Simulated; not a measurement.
## Why doesn't this Co calculation finish?

We look at Co: a measured crystal structure (space group P6_3/mmc), with 2 atoms per cell. Source: COD entry 9011616; the sample's temperature and pressure aren't taken into account, and it need not be the stable phase.

Level of theory: DFT, PBE, PAW, plane waves, scalar-relativistic.

```yaml
crystal:
  lattice:
    - [2.52700165, 0.0, 0.0]
    - [-1.26350082, 2.18844762, 0.0]
    - [0.0, 0.0, 4.119]
  atoms:
    - { symbol: Co, position: [0.33333333, 0.66666667, 0.25], spin: 3.0 }
    - { symbol: Co, position: [0.66666667, 0.33333333, 0.75], spin: 3.0 }
magnetization:
  spin_polarized: true
hamiltonian:
  xc: pbe
  pseudopotentials: { kind: paw }
basis:
  ecutwfc: 420
kpoints:
  mp_grid: { grid: [11, 11, 6] }
scf:
  occupations: { method: fermi_dirac, width: 0.1 }
  lower_state_search: "off"
  algorithm: density_mixing
  max_iter: 80
  mixing: { algorithm: anderson, ndim: 1, beta: 0.7, preconditioner: none }
output:
  forces: true
  stress: true
```

The starting density is a sum of atomic densities.

Only one magnetic start was run, with no search, so the state need not be the lowest.

The run was started with:
```sh
dft run input.yaml --threads 2 --pin off --max-ram 5120MiB --backend cpu --events-out ev --progress --plain --runs-dir out
```

It took 37 s on 2 threads of Arm Neoverse V1 (shared host), peak memory 0.28 GiB.

```
iteration  Harris–Foulkes energy + 10252 (eV)  largest residual (eV)  M (μB)  absolute moment (μB)
        1                              0.1539               2.01e+00    3.84                  4.06
        2                              0.2049               9.50e-01    3.17                  3.83
        3                             -1.1813               4.19e+00    3.37                  3.81
        4                             -4.3777               1.87e+01    3.06                  3.31
        5                            -17.4747               7.50e+01    2.20                  2.48
        6                            -65.6212               2.21e+02    2.00                  2.03
        8                           -333.4878               6.92e+02    1.97                  1.97
       11                           -318.5541               8.78e+02    0.17                  0.18
       15                           -318.6531               8.75e+02    0.17                  0.20
       23                           -318.6464               8.75e+02    0.17                  0.20
       30                           -437.8898               8.75e+02    1.94                  1.94
       37                           -318.6599               8.75e+02    0.17                  0.20
       44                           -437.8910               8.75e+02    1.94                  1.94
       51                           -318.6630               8.75e+02    0.17                  0.20
       58                           -437.8947               8.75e+02    1.94                  1.94
       66                           -437.8922               8.75e+02    1.94                  1.94
       73                           -318.6618               8.75e+02    0.17                  0.20
       76                           -437.8940               8.75e+02    1.94                  1.94
       77                           -318.6644               8.75e+02    0.17                  0.20
       78                           -437.8935               8.75e+02    1.94                  1.94
       79                           -318.6788               8.75e+02    0.17                  0.20
       80                           -437.9509               8.75e+02    1.94                  1.94
```

The run ends with: did not converge after 80 iterations: dr2 = 8.75e2 (threshold 1.00e-7), under the density mixer `anderson` [...]

Q: What is the cause, and what cures it?

A: The run falls into a cycle of 2 steps and the residual stays around 9e+02 eV: the moment flips between about 0.17 and 1.94 μB, as each step overshoots and the next one undoes it. The setting at fault is “linear mixing, β 0.7, no preconditioner”: with the default settings (MSR1 mixing, preconditioner none) the same cell converges in 9 iterations, ferromagnetic, site moments Co1 1.69, Co2 1.69 μB, total 3.22 μB per cell, no gap on the k-mesh. The step is too long for the response of this metal; Kerker's filter doesn't cure it, so long-wavelength sloshing isn't the whole cause. Changes that cure it: mixing history raised to 8 (13 iterations); a switch to direct minimisation allowed after 20 iterations, with a limit of 80 (27 iterations); β lowered to 0.175 (65 iterations). No help: Kerker preconditioner added (cycles, last residual 1e+02 eV).
